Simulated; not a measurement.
Crystal: NiO2.

```
CELL_PARAMETERS angstrom
2.91215 0.00000 0.00000
-1.45608 2.52200 0.00000
0.00000 0.00000 10.55527
ATOMIC_POSITIONS crystal
Ni 0.00000 0.00000 0.50000
Ni 0.00000 0.00000 0.00000
O 0.33333 0.66667 0.58908
O 0.33333 0.66667 0.91092
O 0.66667 0.33333 0.41092
O 0.66667 0.33333 0.08908
```

The cell comes from a database or a generator and needn't be the stable form of this composition.

Base run:

| Quantity | Value |
| --- | --- |
| Program | unnamed code |
| Functional | PBEsol |
| Potentials or basis | built-in PAW |
| Cutoff | 420 eV (not typed: the program's choice for these potentials) |
| k mesh | 10 × 10 × 3 |
| Occupations | fermi-dirac, width 0.05 eV |
| Spin | collinear spin, ferromagnetic start |
| Starting moments | [1.0, 1.0, 0.0, 0.0, 0.0, 0.0] μB |

Its results: band gap on the k mesh 0.91 eV, indirect (least direct gap 1.20 eV); pressure -15.2 GPa; net moment 0.00 μB per cell; largest force 1.033 eV/Å.

Problem. After a change of settings the same cell gave: band gap on the k mesh 0.97 eV, indirect (least direct gap 1.27 eV); pressure -9.7 GPa; net moment 0.00 μB per cell; largest force 0.598 eV/Å. Which change was it?
A. functional from PBEsol to r2SCAN; cutoff from 420 eV (not typed: the program's choice for these potentials) to 500 eV (not typed: the program's choice for these potentials)
B. functional from PBEsol to PBE
C. functional from PBEsol to LDA

Solution. B.

PBE binds less tightly than PBEsol, so the same cell stands under more pressure.

Caveats: the starting moments weren't kept; the PAW data sets come from PBE, with cores solved anew for the run's functional, which leaves a small shift of forces and pressure (some runs); forces of over 1 eV/Å show positions far from the minimum, so gaps and moduli don't describe the material at rest (some runs).

Wall-clock times with 6 atoms in the input: PBE band structure, 23 s; PBEsol band structure, 23 s; LDA band structure, 33 s; r2SCAN band structure, 64 s. They ran on one thread of Intel Xeon at 2.3 GHz. Launch command: `dft run input.yaml --threads 1 --pin off --max-ram 3584MiB --backend cpu --events-out ev --progress --plain --runs-dir out`. Each time covers all that its run computed. The hosts were shared with other jobs. The program was a development build.
